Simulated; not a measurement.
Write the native input for the program that does the following.

```
Task                : relaxation of cell and atoms
Functional          : PBEsol
Potentials or basis : all-electron LAPW, scalar-relativistic
Basis error allowed : 0.001 eV/atom
k mesh              : 8 × 8 × 8
Occupations         : fermi-dirac, width 0.05 eV
Spin                : no spin polarisation
```

Crystal: HgS.

```
Hg S
1.0
     0.00000    2.79076    2.79076
     2.79076    0.00000    2.79076
     2.79076    2.79076    0.00000
Hg S
1 1
Direct
  0.00000 0.00000 0.00000
  0.50000 0.50000 0.50000
```

Measurements of this composition are mostly on another form, of space group No. 152.

The input as run:

input.yaml

```yaml
crystal:
  lattice:
    - [0.0, 2.790765, 2.790765]
    - [2.790765, 0.0, 2.790765]
    - [2.790765, 2.790765, 0.0]
  atoms:
    - { symbol: Hg, position: [0.0, 0.0, 0.0] }
    - { symbol: S, position: [0.5, 0.5, 0.5] }
kpoints:
  mp_grid: { grid: [8, 8, 8] }
scf:
  occupations: { method: fermi_dirac, width: 0.05 }
hamiltonian:
  xc: pbesol
  pseudopotentials: { kind: all_electron, lapw: { basis_error: 0.001 } }
output:
  forces: true
  stress: true
relax:
  f_tol: 0.005
  max_steps: 60
  cell: {}
```

Potentials or basis: all-electron LAPW, scalar-relativistic.

Run with:

```bash
$ dft run input.yaml --threads 1 --pin off --max-ram 3072MiB --backend cpu --events-out ev --progress --plain --runs-dir out
```

It gave:

The relaxed volume is 20.24 Å³/atom, the relaxed cell is a = 3.854 Å, b = 3.854 Å, c = 3.854 Å, α = 60.00°, β = 60.00°, γ = 60.00° and the space group after relaxing (to 0.05 Å) is Fm-3m (No. 225). The energy gained by relaxing is 24.5 meV/atom and the ionic steps are 6. The pressure after relaxing is 0.0 GPa.

It took 26 s on 1 thread of Arm Neoverse V2, on a shared host, peak memory 0.3 GiB.
